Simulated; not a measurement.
The calculation used DFT PBE, scalar-relativistic, plane waves, PAW. Settings: cutoff 420 eV, Γ-centred meshes spaced at most about 0.3 Å⁻¹ (2π included), Gaussian smearing. No spin polarisation.

Each guess is relaxed in cell and atoms at zero pressure, on a coarse mesh first where it starts far from rest and then on a converged one. The steps can't lower the symmetry of the start, but it can rise. Energies are static (0 K, no zero-point motion).

Two unrelaxed guesses for InGa₂N₃:

A.

Space group I4/mmm (No. 139). a = 3.532 Å, b = 3.532 Å, c = 14.985 Å, α = 90.00°, β = 90.00°, γ = 90.00°
| atom | site | symmetry | x | y | z |
| --- | --- | --- | --- | --- | --- |
| In | 2a | 4/mmm | 0.0000 | 0.0000 | 0.0000 |
| Ga | 4e | 4mm | 0.5000 | 0.5000 | 0.1667 |
| N | 4e | 4mm | 0.5000 | 0.5000 | 0.3333 |
| N | 2b | 4/mmm | 0.5000 | 0.5000 | 0.0000 |

B.

Space group I4/mmm (No. 139). a = 3.532 Å, b = 3.532 Å, c = 14.985 Å, α = 90.00°, β = 90.00°, γ = 90.00°
```csv
atom,site,symmetry,x,y,z
In,2b,4/mmm,0.5000,0.5000,0.0000
Ga,4e,4mm,0.5000,0.5000,0.3333
N,4e,4mm,0.5000,0.5000,0.1667
N,2a,4/mmm,0.0000,0.0000,0.0000
```

Task: Which guess leads to the lower structure, and by how much?

Result: Both fall into one structure. A: I4/mmm at 15.6 Å³/atom → I4/mmm at 11.0 Å³/atom; B: I4/mmm at 15.6 Å³/atom → I4/mmm at 11.0 Å³/atom. Conventional cell: a = 3.155 Å, c = 13.247 Å. In is surrounded by 6 N at 2.23–2.31 Å; Ga has 1 N at 2.04 Å and 5 N at 2.23–2.28 Å; N on a site of symmetry 4mm has 1 Ga at 2.04 Å, 4 Ga at 2.23 Å and 1 In at 2.31 Å; N on a site of symmetry 4/mmm is surrounded by 4 In at 2.23 Å and 2 Ga at 2.28 Å.

```cif
data_structure
_symmetry_space_group_name_H-M 'I4/mmm'
_symmetry_Int_Tables_number 139
_cell_length_a 3.1547
_cell_length_b 3.1547
_cell_length_c 13.2474
_cell_angle_alpha 90.000
_cell_angle_beta 90.000
_cell_angle_gamma 90.000
_cell_volume 131.84
loop_
_atom_site_label
_atom_site_type_symbol
_atom_site_symmetry_multiplicity
_atom_site_Wyckoff_symbol
_atom_site_fract_x
_atom_site_fract_y
_atom_site_fract_z
_atom_site_occupancy
In1 In 2 a 0.00000 0.00000 0.00000 1
Ga1 Ga 4 e 0.50000 0.50000 0.17232 1
N1 N 4 e 0.50000 0.50000 0.32595 1
N2 N 2 b 0.50000 0.50000 0.00000 1
```

Ends held by symmetry can be saddle points. This end isn't the lowest form computed: that has In and Ga ordered on wurtzite sites, space group Cmc2_1 (No. 36), is reached from a Materials Project cell and lies 0.45 eV/atom below it. Even the lowest of the cells shown lies +0.21 eV/atom against the elements. Some structure types and database cells were kept out of the candidates from the start, so a known form may be missing.
